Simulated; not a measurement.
**CrI2: how the settings move a single-point run**

How sensitive is a single-point run of CrI2 to its settings? A reference run comes first, then one run with altered input.

Program: an electronic-structure code. Level of theory: reference: DFT, PBEsol+U, all-electron LAPW, scalar-relativistic. These are calculated values, not measurements.

## 1. The starting structure

The structure is monoclinic, space group C2/m (No. 12). Conventional cell: a = 7.871 Å, b = 3.947 Å, c = 8.096 Å, α = 90.00°, β = 115.40°, γ = 90.00°. Cr (site symmetry 2/m) has 4 I at 2.74 Å in its first shell of neighbours. I (site symmetry m) has 2 Cr at 2.74 Å in its first shell of neighbours.

Structure file:

```
Cr I
1.0
     3.93545   -1.97348    0.00000
     3.93545    1.97348    0.00000
    -3.47249    0.00000    7.31390
Cr I
1 2
Direct
  0.00000 0.00000 0.00000
  0.27636 0.27636 0.77674
  0.72364 0.72364 0.22326
```

## 2. Baseline

The input, input.yaml:

```yaml
crystal:
  lattice:
    - [3.935452, -1.973483, 0.0]
    - [3.935452, 1.973483, 0.0]
    - [-3.472495, 0.0, 7.313896]
  atoms:
    - { symbol: Cr, position: [0.0, 0.0, 0.0], spin: 3.0 }
    - { symbol: I, position: [0.276363, 0.276363, 0.776738] }
    - { symbol: I, position: [0.723637, 0.723637, 0.223262] }
magnetization:
  spin_polarized: true
kpoints:
  mp_grid: { grid: [6, 6, 3] }
scf:
  occupations: { method: fermi_dirac, width: 0.02 }
hamiltonian:
  xc: pbesol
  pseudopotentials: { kind: all_electron, lapw: { basis_error: 0.001 } }
  hubbard: { sites: [{ species: Cr, l: d, u_eff: 3 }] }
output:
  forces: true
  stress: true
  eigenvalues: true
  hubbard: { sites: [{ species: Cr, l: d }] }
  populations: true
  dos: { projected: true, de: 0.1, e_range: [-10, 8] }
```

Started as:

```sh
$ dft run input.yaml --threads 2 --pin off --max-ram 6144MiB --backend cpu --events-out ev --progress --plain --runs-dir out
```

Excerpt of the output:

```text
[...]
Basis set: ecut = 247.5125102012928 eV, 1001 PW (Γ), FFT grids on a1−a2, a2, a1+a3, exchange–correlation at level 2
[...]
Magnetic group: BNS 12.58 (UNI 65), of the structure as read, at distance tolerance 4.8e-5 Å
k-points: 34 of 108
[...]
SCF iter   1: F=—  HF=-415688.937657 eV  |F-HF|=—  |Δ(HF+E_count)|=         —  Δρ=2.35e-2 (↑9.68e-3 ↓2.35e-2)  dr2=8.34e-1  dr2_m=2.32e-1  M=4.000 μB ∫|m|=4.235 μB  β_m=1.00  ethr=1.30e-3  ⟨swp⟩=2.0  Hψ=18131  notcnv=0
preconditioner: auto → Resta (q_TF=auto, 2.479 Å⁻¹)  ε∞=3.6  [insulator: Δε(μ)=0.131 eV  Ē_g=9.610 eV  σ=0.020 eV  W_gap=0.90  n_scr=30 (ndim 8)  ℏωp=15.6 eV  f_vac=0.234  D(μ)=0.07/eV (n_scr^D=0)  ε∞_Penn≈3.6]
[...]
SCF iter   2: F=—  HF=-415689.227983 eV  |F-HF|=—  |Δ(HF+E_count)|=   2.90e-1  Δρ=6.65e-3 (↑5.59e-3 ↓6.65e-3)  dr2=1.43e-1  dr2_m=2.32e-2  M=4.000 μB ∫|m|=4.561 μB  β_m=1.00  ethr=1.30e-3  ⟨swp⟩=3.0  Hψ=9154  notcnv=0
[...]
SCF iter  15: F=—  HF=-415689.447348 eV  |F-HF|=—  |Δ(HF+E_count)|=   1.53e-6  Δρ=5.50e-6 (↑5.50e-6 ↓2.96e-6)  dr2=4.92e-8  dr2_m=1.45e-8  M=4.000 μB ∫|m|=4.500 μB  β_m=0.71  ethr=1.88e-9  ⟨swp⟩=2.5  Hψ=8154  notcnv=0
SCF iter  16: F=-415689.447348 eV  HF=-415689.447348 eV  |F-HF|=8.21e-9  |Δ(HF+E_count)|=   8.67e-9  Δρ=1.08e-6 (↑1.08e-6 ↓5.74e-7)  dr2=5.15e-9  dr2_m=3.49e-10  M=4.000 μB ∫|m|=4.500 μB  ethr=7.69e-11  ⟨swp⟩=3.0  Hψ=8195  notcnv=0
[...]
SCF converged after 16 iterations
Magnetization: 4.0000 μB (34.0000 up, 30.0000 down)
[...]
Free energy (F): -415689.447348 eV
[...]
E sigma→0 (E₀):  -415689.447348 eV
Fermi energy:    6.827473 eV
[...]
  P = ⅓ Tr σ = -0.5921 GPa (-5.921 kbar)
[...]
```

Run time: 47 s. Hardware: 2 threads of Arm Neoverse V2, shared host; peak memory 0.69 GiB.

## 3. Changing settings: hubbard.double_counting amf

input.yaml: that of step 2 with these lines changed.

```diff
@@ -18,3 +18,3 @@
   pseudopotentials: { kind: all_electron, lapw: { basis_error: 0.001 } }
-  hubbard: { sites: [{ species: Cr, l: d, u_eff: 3 }] }
+  hubbard: { sites: [{ species: Cr, l: d, u_eff: 3 }], double_counting: amf }
 output:
@@ -25,2 +25 @@
   populations: true
-  dos: { projected: true, de: 0.1, e_range: [-10, 8] }
```

Started as:

```sh
$ dft run input.yaml --threads 2 --pin off --max-ram 6144MiB --backend cpu --events-out ev --progress --plain --runs-dir out
```

Standard output:

```text
Cr: projections on atomic orbitals take those of the free atom 1s2 2s2 2p6 3s2 3p6 3d5 4s1, of charge +0.00 (hamiltonian.pseudopotentials.projection_atoms)
I: projections on atomic orbitals take those of the free atom 1s2 2s2 2p6 3s2 3p6 3d10 4s2 4p6 4d10 5s2 5p5, of charge +0.00 (hamiltonian.pseudopotentials.projection_atoms)
LAPW: plane waves up to 8.060 Å⁻¹, error target 1.0e-3 eV per atom; small_component_spin mean_spin; Cr in spheres of 1.353 Å, 14 of its electrons in bands, Dirac shells []; I in spheres of 1.391 Å, 25 of its electrons in bands, Dirac shells []
Engine: dft
Pseudopotentials: kind: all_electron
Pseudopotential: Cr, LAPW, valence charge 14, Koelling and Harmon's equation, gaussian nucleus
Pseudopotential: I, LAPW, valence charge 25, Koelling and Harmon's equation, gaussian nucleus
Functional definition: PBEsol
  exchange = pbesol_x
  correlation = pbesol_c
Crystal: 3 atoms, lattice volume = 113.607 Å³
Basis set: ecut = 247.5125102012928 eV, 1001 PW (Γ), FFT grids on a1−a2, a2, a1+a3, exchange–correlation at level 2
Bands: 41, of which v1, the nominal top of the filled ones, is band 32 counted from 1 (31 counted from 0)
Symmetry: 4 space group operations
Space group: C2/m (ITA 12), of the structure as read, at distance tolerance 4.8e-5 Å
Magnetic group: BNS 12.58 (UNI 65), of the structure as read, at distance tolerance 4.8e-5 Å
k-points: 34 of 108
Non-local potential: Cr, projectors of the file, none
Non-local potential: I, projectors of the file, none
Initial density: superposition of atomic densities (chi_scale 0.1, normalization cell, long waves kept (reshape's long-wave potential 0.18 eV rms))
Starting moments: Σ|m| = 3 μB on 1 of 3 sites
Initial wavefunctions: plane waves of lowest kinetic energy (no species holds an atomic orbital)
Functional: x = pbesol(κ = 0.804, μ = 0.12345679012345678), c = pbesol(β = 0.046)
iter 1 solved again at ethr=1.51e-3 eV; its pass at ethr=1.00e-1 eV (dr2=9.64e-1 eV) is discarded
SCF iter   1: F=—  HF=-415690.532704 eV  |F-HF|=—  |Δ(HF+E_count)|=         —  Δρ=2.21e-2 (↑8.99e-3 ↓2.21e-2)  dr2=9.65e-1  dr2_m=1.76e-1  M=4.000 μB ∫|m|=4.074 μB  β_m=1.00  ethr=1.51e-3  ⟨swp⟩=2.0  Hψ=18121  notcnv=0
preconditioner: auto → Resta (q_TF=auto, 2.479 Å⁻¹)  ε∞=3.8  [insulator: Δε(μ)=0.057 eV  Ē_g=9.245 eV  σ=0.020 eV  W_gap=0.52  n_scr=30 (ndim 8)  ℏωp=15.6 eV  f_vac=0.234  D(μ)=0.31/eV (n_scr^D=0)  ε∞_Penn≈3.8]
spin=Collinear: Resta preconditioning applied to the charge; magnetization (m = ρ↑ − ρ↓) channel mixes plain (no charge-response kernel on spin).
SCF iter   2: F=—  HF=-415690.680465 eV  |F-HF|=—  |Δ(HF+E_count)|=   1.48e-1  Δρ=5.70e-3 (↑5.13e-3 ↓5.70e-3)  dr2=1.75e-1  dr2_m=1.39e-2  M=4.000 μB ∫|m|=4.189 μB  β_m=1.00  ethr=1.51e-3  ⟨swp⟩=3.0  Hψ=9127  notcnv=0
SCF iter   3: F=—  HF=-415690.769077 eV  |F-HF|=—  |Δ(HF+E_count)|=   8.86e-2  Δρ=3.86e-3 (↑3.86e-3 ↓3.33e-3)  dr2=8.95e-2  dr2_m=4.26e-4  M=4.000 μB ∫|m|=4.136 μB  β_m=0.30  ethr=2.74e-4  ⟨swp⟩=2.8  Hψ=8711  notcnv=0
iter 4 solved again at ethr=5.83e-6 eV; its pass at ethr=1.40e-4 eV (dr2=3.73e-3 eV) is discarded
SCF iter   4: F=—  HF=-415690.819686 eV  |F-HF|=—  |Δ(HF+E_count)|=         —  Δρ=1.15e-3 (↑1.15e-3 ↓9.01e-4)  dr2=3.73e-3  dr2_m=6.14e-4  M=4.000 μB ∫|m|=4.114 μB  β_m=0.30  ethr=5.83e-6  ⟨swp⟩=2.0  Hψ=14393  notcnv=0
the basis was enlarged: its passes take 1.4 MiB over the memory plan, 2 of 2 planned eigensolver slots
SCF iter   5: F=—  HF=-415690.857272 eV  |F-HF|=—  |Δ(HF+E_count)|=   3.76e-2  Δρ=1.32e-3 (↑1.32e-3 ↓9.21e-4)  dr2=4.83e-3  dr2_m=7.46e-4  M=4.000 μB ∫|m|=4.087 μB  β_m=0.30  ethr=5.83e-6  ⟨swp⟩=2.5  Hψ=8185  notcnv=0
SCF iter   6: F=—  HF=-415690.883990 eV  |F-HF|=—  |Δ(HF+E_count)|=   2.67e-2  Δρ=1.02e-3 (↑6.12e-4 ↓1.02e-3)  dr2=7.19e-4  dr2_m=6.47e-4  M=4.000 μB ∫|m|=4.069 μB  β_m=0.30  ethr=5.83e-6  ⟨swp⟩=2.6  Hψ=8628  notcnv=0
SCF iter   7: F=—  HF=-415690.899418 eV  |F-HF|=—  |Δ(HF+E_count)|=   1.54e-2  Δρ=1.23e-3 (↑1.23e-3 ↓5.40e-4)  dr2=1.83e-3  dr2_m=8.06e-4  M=4.000 μB ∫|m|=4.052 μB  β_m=0.30  ethr=1.12e-6  ⟨swp⟩=2.5  Hψ=8475  notcnv=0
SCF iter   8: F=—  HF=-415690.909051 eV  |F-HF|=—  |Δ(HF+E_count)|=   9.63e-3  Δρ=9.36e-4 (↑9.36e-4 ↓6.57e-4)  dr2=2.71e-4  dr2_m=6.58e-4  M=4.000 μB ∫|m|=4.041 μB  β_m=0.30  ethr=1.12e-6  ⟨swp⟩=2.8  Hψ=8179  notcnv=0
SCF iter   9: F=—  HF=-415690.915250 eV  |F-HF|=—  |Δ(HF+E_count)|=   6.20e-3  Δρ=7.25e-4 (↑7.25e-4 ↓7.02e-4)  dr2=6.38e-6  dr2_m=5.29e-4  M=4.000 μB ∫|m|=4.032 μB  β_m=0.30  ethr=4.23e-7  ⟨swp⟩=3.0  Hψ=8180  notcnv=0
SCF iter  10: F=—  HF=-415690.919257 eV  |F-HF|=—  |Δ(HF+E_count)|=   4.01e-3  Δρ=6.45e-4 (↑6.45e-4 ↓6.36e-4)  dr2=1.49e-6  dr2_m=4.27e-4  M=4.000 μB ∫|m|=4.026 μB  β_m=0.30  ethr=9.96e-9  ⟨swp⟩=3.0  Hψ=8753  notcnv=0
SCF iter  11: F=—  HF=-415690.921867 eV  |F-HF|=—  |Δ(HF+E_count)|=   2.61e-3  Δρ=5.81e-4 (↑5.81e-4 ↓5.52e-4)  dr2=2.56e-6  dr2_m=3.34e-4  M=4.000 μB ∫|m|=4.021 μB  β_m=0.30  ethr=2.32e-9  ⟨swp⟩=3.0  Hψ=8818  notcnv=0
SCF iter  12: F=—  HF=-415690.923583 eV  |F-HF|=—  |Δ(HF+E_count)|=   1.72e-3  Δρ=4.96e-4 (↑4.90e-4 ↓4.96e-4)  dr2=3.47e-7  dr2_m=2.53e-4  M=4.000 μB ∫|m|=4.017 μB  β_m=0.30  ethr=2.32e-9  ⟨swp⟩=3.0  Hψ=8830  notcnv=0
SCF iter  13: F=—  HF=-415690.924721 eV  |F-HF|=—  |Δ(HF+E_count)|=   1.14e-3  Δρ=4.42e-4 (↑4.42e-4 ↓4.14e-4)  dr2=2.86e-6  dr2_m=1.91e-4  M=4.000 μB ∫|m|=4.015 μB  β_m=0.30  ethr=5.42e-10  ⟨swp⟩=3.5  Hψ=8957  notcnv=0
SCF iter  14: F=—  HF=-415690.925480 eV  |F-HF|=—  |Δ(HF+E_count)|=   7.58e-4  Δρ=3.69e-4 (↑3.69e-4 ↓3.64e-4)  dr2=1.72e-7  dr2_m=1.40e-4  M=4.000 μB ∫|m|=4.012 μB  β_m=0.30  ethr=5.42e-10  ⟨swp⟩=3.1  Hψ=8857  notcnv=0
Mixer restart at iter 14: flushing history
spin-set hold released at iteration 14 (site moments contracting): the magnetisation degrees of freedom join the quasi-Newton model from the next iteration; the mixer history was flushed
SCF iter  15: F=—  HF=-415690.925989 eV  |F-HF|=—  |Δ(HF+E_count)|=   5.09e-4  Δρ=3.17e-4 (↑3.17e-4 ↓3.10e-4)  dr2=2.46e-7  dr2_m=1.02e-4  M=4.000 μB ∫|m|=4.011 μB  β_m=0.41  ethr=2.69e-10  ⟨swp⟩=3.5  Hψ=8962  notcnv=0
SCF iter  16: F=—  HF=-415690.926944 eV  |F-HF|=—  |Δ(HF+E_count)|=   9.55e-4  Δρ=1.29e-4 (↑1.07e-4 ↓1.29e-4)  dr2=1.80e-6  dr2_m=1.45e-5  M=4.000 μB ∫|m|=4.006 μB  β_m=0.68  ethr=2.69e-10  ⟨swp⟩=4.0  Hψ=10553  notcnv=0
SCF iter  17: F=—  HF=-415690.927063 eV  |F-HF|=—  |Δ(HF+E_count)|=   1.19e-4  Δρ=2.87e-5 (↑2.87e-5 ↓1.62e-5)  dr2=6.78e-6  dr2_m=6.27e-8  M=4.000 μB ∫|m|=4.005 μB  β_m=0.54  ethr=2.69e-10  ⟨swp⟩=4.0  Hψ=9597  notcnv=0
SCF iter  18: F=—  HF=-415690.927057 eV  |F-HF|=—  |Δ(HF+E_count)|=   5.53e-6  Δρ=9.13e-6 (↑9.13e-6 ↓8.41e-6)  dr2=1.01e-6  dr2_m=5.49e-9  M=4.000 μB ∫|m|=4.005 μB  β_m=0.61  ethr=2.69e-10  ⟨swp⟩=3.2  Hψ=8778  notcnv=0
SCF iter  19: F=-415690.927058 eV  HF=-415690.927058 eV  |F-HF|=1.28e-9  |Δ(HF+E_count)|=   9.91e-7  Δρ=2.03e-6 (↑2.03e-6 ↓1.85e-6)  dr2=3.63e-8  dr2_m=9.09e-10  M=4.000 μB ∫|m|=4.005 μB  ethr=2.69e-10  ⟨swp⟩=3.0  Hψ=8292  notcnv=0
SCF 1 converged in 19 iterations: F = -415690.927058 eV  dr2 = 3.63e-8
Symmetry: 2 space group operations
k-points: 56 of 108
Initial density: read from a saved state, or passed on in memory by an earlier SCF of this step, an earlier step, the calling program or the single point that the run made first
Starting moments: Σ|m| = 3 μB on 1 of 3 sites; this step starts from the density that it was given
Initial wavefunctions: those read from a saved state, or passed on in memory by an earlier step or the calling program
iter 1 solved again at ethr=5.29e-11 eV; its pass at ethr=1.56e-6 eV (dr2=3.39e-8 eV) is discarded
SCF iter   1: F=—  HF=-415690.927058 eV  |F-HF|=—  |Δ(HF+E_count)|=         —  Δρ=2.00e-6 (↑2.00e-6 ↓1.83e-6)  dr2=3.38e-8  dr2_m=9.09e-10  M=4.000 μB ∫|m|=4.005 μB  ethr=5.29e-11  ⟨swp⟩=4.0  Hψ=29242  notcnv=0  reapply=7
the basis was enlarged: its passes take 1.4 MiB over the memory plan, 2 of 2 planned eigensolver slots
preconditioner: auto → Resta (q_TF=auto, 2.479 Å⁻¹)  ε∞=3.8  [insulator: Δε(μ)=1.433 eV  Ē_g=9.329 eV  σ=0.020 eV  W_gap=1.00  n_scr=30 (ndim 8)  ℏωp=15.6 eV  f_vac=0.249  D(μ)=0.00/eV (n_scr^D=0)  ε∞_Penn≈3.8]
spin=Collinear: Resta preconditioning applied to the charge; magnetization (m = ρ↑ − ρ↓) channel mixes plain (no charge-response kernel on spin).
an SCF along what the orbitals of the run's state read of its open shells (or to have them read: on a GPU, or by another smearing), with 2 of the crystal's symmetry operations given up (56 k-points in place of 34), reached no lower state that the run goes on to. This is no proof of a minimum
SCF converged after 19 iterations
Magnetization: 4.0000 μB (34.0000 up, 30.0000 down)
Absolute magnetization: 4.0046 μB (∫|ρ↑−ρ↓|)
Spin contamination: 0.0135 ħ² per cell (⟨S²⟩ above its minimum at these occupations)
Per-site moments (μB) at R_I (Å): [(3.5348518510168496, 1.3531702231652065), (0.05361571254077546, 1.391127750599188), (0.05361571254077546, 1.391127750599188)]
Free energy (F): -415690.927058 eV
Harris-Foulkes:  -415690.927058 eV  (|F-HF|=1.28e-9)
Internal energy: -415690.927058 eV  (E = F + TS)
E sigma→0 (E₀):  -415690.927058 eV
Fermi energy:    7.402794 eV
--- Per-component energies (eV) ---
  E_band       = -3114.758849
  E_kinetic    = 438578.984566
  E_xc         = -11017.347306
  E_hubbard    = -0.727858  (on-site DFT+U / exact-exchange correction)
  E_vhub       = -1.456096  (the Hubbard potential's part of the band-sum identity)
  E_electrostatic = -843251.836460  (all electrons and nuclei)
  E_smearing   = -0.000000  (= −TS)
  E_closure    = 0.000000  (closes the sum)
  E_atoms      = -415676.093832  (free atoms, spherical and without spin; not in F)
  Σ components = -415690.927058   (vs F -415690.927058, Δ=0.00e0)
  Basis errors (estimates in eV, not in F): energy 5.2e-4 per atom: plane waves 4.7e-4 (2.6e-4 summed), levels above the bands 3.7e-150, relativity 3.7e-8, radial functions 5.8e-5, core shells 6.2e-9; eigenvalues (radial functions only) 2.0e-6; not estimated: angular momenta, meshes, grids; target (lapw.basis_error) 1.0e-3; muffin-tin radii Cr 1.353 Å, I 1.391 Å
DFT+U double counting: amf (around mean field; hamiltonian.hubbard.double_counting)
--- Forces (eV/Å), atoms counted from 1 ---
  atom   1  Cr     0.00000000     0.00000000     0.00000000
  atom   2  I      0.01884000     0.00000000     0.20511060
  atom   3  I     -0.01884000     0.00000000    -0.20511060
  max |Σ_I F_I| component: 2.78e-17 eV/Å
--- Stress (GPa, compression-positive) ---
       -1.449972       0.000000      -0.072276
        0.000000      -1.735696       0.000000
       -0.072276       0.000000      -1.184694
  P = ⅓ Tr σ = -1.4568 GPa (-14.568 kbar)
--- Band table (eV; the first three rows and the last of 68) ---
  k-point 0 ↑: bands = ["-168.1732", "-168.1731", "-115.2618", "-115.2613", "-115.2465", "-115.2464", "-115.2063", "-115.2063", "-65.6177", "-38.1958", "-38.1880", "-38.1848", "-38.1844", "-38.1469", "-38.1467", "-38.1345", "-38.1341", "-38.1299", "-38.1288", "-37.1850", "-37.1818", "-36.9392", "-6.5704", "-5.9198", "1.9698", "3.6164", "4.4424", "4.8266", "5.1735", "5.2268", "5.3073", "5.3802", "5.3871", "6.6188", "8.9270", "9.5935", "10.1151", "12.1532", "13.7448", "13.7557", "14.7105"]
  k-point 1 ↑: bands = ["-168.1732", "-168.1731", "-115.2618", "-115.2613", "-115.2465", "-115.2464", "-115.2063", "-115.2063", "-65.6177", "-38.1958", "-38.1880", "-38.1848", "-38.1844", "-38.1469", "-38.1467", "-38.1346", "-38.1341", "-38.1299", "-38.1288", "-37.1850", "-37.1818", "-36.9392", "-6.5306", "-5.9739", "2.2324", "3.6423", "4.4530", "4.5315", "4.8851", "5.2290", "5.2855", "5.3132", "5.3996", "6.6810", "8.9411", "10.2041", "10.3894", "12.0714", "13.2853", "13.8631", "14.2925"]
  k-point 2 ↑: bands = ["-168.1732", "-168.1722", "-115.2619", "-115.2615", "-115.2465", "-115.2463", "-115.2063", "-115.2063", "-65.6177", "-38.1943", "-38.1900", "-38.1844", "-38.1836", "-38.1470", "-38.1468", "-38.1344", "-38.1341", "-38.1293", "-38.1292", "-37.1840", "-37.1838", "-36.9392", "-6.4177", "-5.8361", "2.2221", "3.5653", "3.9018", "3.9947", "4.6222", "5.0306", "5.2948", "5.4325", "5.8594", "6.4057", "8.6208", "10.5904", "10.6720", "12.3053", "13.1992", "13.8106", "14.4434"]
  k-point 33 ↓: bands = ["-168.1670", "-168.1669", "-115.2576", "-115.2574", "-115.2412", "-115.2412", "-115.1968", "-115.1968", "-62.1422", "-38.1847", "-38.1831", "-38.1796", "-38.1787", "-38.1359", "-38.1357", "-38.1224", "-38.1220", "-38.1157", "-38.1157", "-34.0419", "-34.0346", "-32.9274", "-6.0175", "-5.8226", "2.4321", "2.9601", "4.1384", "4.1577", "4.5358", "4.8782", "8.1748", "8.6383", "9.4650", "9.5020", "9.8810", "11.3453", "11.8088", "12.5363", "13.5049", "14.8200", "14.9420"]
Occupation matrices written to <dir>
--- Löwdin populations: 3 sites ---
  site symbol       q [e]    m [muB]
     0     Cr     23.3624     3.7603
     1      I     53.2394     0.0965
     2      I     53.2394     0.0965
  spilling = 0.001221 (of n_electrons = 130.000000)
--- Occupation matrices: 1 shell (run DFT+U table (ortho-atomic); ε = 2.00e-2, under-converged) ---
  Cr0 d_3D: site group C2h (2/m)
  Cr0 d_3D up     Tr n = 4.2234  λ = 0.259 0.983 0.992 0.995 0.995  [yz 0.74 Bg(1.00) | 4× z2 0.25 Ag(0.75)]
  Cr0 d_3D dn     Tr n = 0.5491  λ = 0.040 0.044 0.057 0.088 0.320  [3× z2 0.33 Ag(0.67) | xz 0.52 Ag(1.00) | yz 0.73 Bg(1.00)]
  Tr n, λ and their labels are of the run-group-symmetrised matrices; stabiliser: 4 of 8 elements of G0×{1,Θ} (closed), max defect 8.6e-16 at τ = 5.4e-3
```

Wall time 72 s (2 threads of Arm Neoverse V2, shared host); peak memory 1.4 GiB.

Changing the double counting of the Hubbard term moves the energy by -493.2 meV/atom, and the pressure goes from -0.6 to -1.5 GPa, the gap on the mesh goes from 1.05 to 1.43 eV, the absolute moment goes from 4.50 to 4.00 μB and the largest force goes from 0.05 to 0.21 eV/Å. The U term adds an energy of its own, so the shift says nothing about which run is better.

## 4. Side by side

| run | ending | energy change | pressure (GPa) | gap (eV) | abs. moment (μB) | force (eV/Å) | cycles | time |
| --- | --- | --- | --- | --- | --- | --- | --- | --- |
| reference | converged | 0 | -0.6 | 1.05 | 4.50 | 0.05 | 16 | 47 s |
| 1: hubbard.double_counting amf | converged | -493.2 meV/atom (Hubbard term changed: no physical gain or loss) | -1.5 | 1.43 | 4.00 | 0.21 | 19 | 72 s |

Times don't compare one to one where runs were asked for different outputs or read a saved state (see the inputs); cycles may leave out searches for a lower state.

Residual by cycle in the longest SCF loop of each run; runs are numbered as in the table. The quantity is the density residual dr2, in eV.

```
cycle  reference    run 1
    1      0.834    0.965
    3     0.0783   0.0895
    4     0.0107  0.00373
    6     3.2e-4   7.2e-4
    8     7.7e-5   2.7e-4
    9     2.4e-5   6.4e-6
   11     2.1e-5   2.6e-6
   12     6.9e-5   3.5e-7
   14     1.2e-6   1.7e-7
   16     5.1e-9   1.8e-6
   17          -   6.8e-6
   19          -   3.6e-8
```

Changing the double counting of the Hubbard term moves the energy by -493.2 meV/atom, and the pressure goes from -0.6 to -1.5 GPa, the gap on the mesh goes from 1.05 to 1.43 eV, the absolute moment goes from 4.50 to 4.00 μB and the largest force goes from 0.05 to 0.21 eV/Å. The U term adds an energy of its own, so the shift says nothing about which run is better. A changed U is a change of model: its shifts are not errors of convergence. The gap of the reference lacks spin-orbit coupling, though the cell holds I.
